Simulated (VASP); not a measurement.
**CuO: relaxation of cell and atoms with PBEsol**

Crystal: CuO.

```xyz
2
Lattice="0.0000 2.1166 2.1166 2.1166 0.0000 2.1166 2.1166 2.1166 0.0000" Properties=species:S:1:pos:R:3 pbc="T T T"
Cu    1.9814    1.9843    0.1219
O     2.2518    2.2488    1.9946
```

The cell comes from a database or a generator and needn't be the stable form of this composition.

The cell isn't the ideal one: pressure_gpa = 10; atom 2 moved 0.45 Å.

| Property | Result |
| --- | --- |
| Program | VASP 6.6.1 |
| Task | relaxation of cell and atoms |
| Functional | PBEsol |
| Potentials or basis | VASP PAW PBE potentials, release 64 (Cu, O) |
| Cutoff | 600 eV |
| k mesh | 11 × 11 × 11 |
| Occupations | fermi-dirac, width 0.05 eV |
| Spin | no spin polarisation |
| Target pressure | 10 GPa |
| Further INCAR settings | ALGO = Fast; EDIFF = 1e-07; IBRION = 2; EDIFFG = -0.01; NSW = 40; ISIF = 3 |
| Target pressure | 10 GPa |

The relaxed volume is 8.72 Å³/atom. The relaxed cell is a = 2.910 Å, b = 2.910 Å, c = 2.911 Å, α = 60.02°, β = 60.02°, γ = 60.00°. The space group after relaxing (to 0.05 Å) is Fm-3m (No. 225). The energy change on relaxing (the enthalpy is what falls) is -188.1 meV/atom, the ionic steps are 29 and the pressure after relaxing is 10.1 GPa. The largest force after relaxing is 0.005 eV/Å and the band gap on the k mesh is none (metal or under the smearing width).

Forces on the atoms (eV/Å):
```
Cu   0.002  0.003 -0.003
O   -0.002 -0.003  0.003
```

The path:
```csv
step,energy change (eV),largest force (eV/Å),pressure (GPa),volume (Å³)
1,0.0000,0.8605,10.14,18.96
2,-0.0989,1.0960,3.53,18.98
3,-0.2908,0.6815,-6.36,18.96
4,-0.3094,0.5782,-4.53,18.70
5,-0.3110,0.3322,3.19,17.92
6,-0.3182,0.3082,4.40,17.83
7,-0.3297,0.2753,8.26,17.54
8,-0.2940,0.6156,18.03,16.97
9,-0.3236,0.3736,12.24,17.27
10,-0.3378,0.2924,11.45,17.33
11,-0.3668,0.2279,9.21,17.49
12,-0.3735,0.4943,6.09,17.78
13,-0.3757,0.3038,8.00,17.59
14,-0.3740,0.2084,9.88,17.46
15,-0.3692,0.1552,11.34,17.35
16,-0.3783,0.0544,9.49,17.47
17,-0.3787,0.0494,9.47,17.48
18,-0.3762,0.0132,10.06,17.44
19,-0.3757,0.0099,10.15,17.43
20,-0.3756,0.0099,10.14,17.43
21,-0.3763,0.0062,9.95,17.44
22,-0.3766,0.0075,9.95,17.44
23,-0.3771,0.0124,9.78,17.45
24,-0.3762,0.0110,10.25,17.44
25,-0.3764,0.0113,9.96,17.44
26,-0.3764,0.0111,9.99,17.44
27,-0.3763,0.0111,10.01,17.44
28,-0.3763,0.0110,9.98,17.44
29,-0.3762,0.0049,10.06,17.43
```

Final structure:
```xyz
2
Lattice="-0.0006 2.0573 2.0584 2.0573 -0.0003 2.0582 2.0580 2.0584 -0.0002" Properties=species:S:1:pos:R:3 pbc="T T T"
Cu    2.0578    2.0582    0.0000
O     2.0575    2.0579    2.0580
```

Levels at points of the mesh, in eV from the Fermi level:
```csv
k point,band 7,band 8,band 9,band 10,band 11,band 12
"(0.00, 0.00, 0.00)",-2.67,-2.45,-2.45,1.80,18.20,19.09
```

It took 16 min on 1 thread of Intel(R) Xeon(R) 6975P-C (Granite Rapids), on a shared host, peak memory 0.41 GiB.

Caveat: the cell is relaxed towards a set pressure, so the enthalpy falls and the energy may rise; the PAW data sets were made with another functional, which shifts forces and pressure a little; an odd number of electrons without spin polarisation forces a metal; a magnetic or distorted state may lie lower; the run has no spin polarisation; semilocal functionals often make such compounds metallic where correlation or magnetic order opens a gap, which also shifts bond lengths.
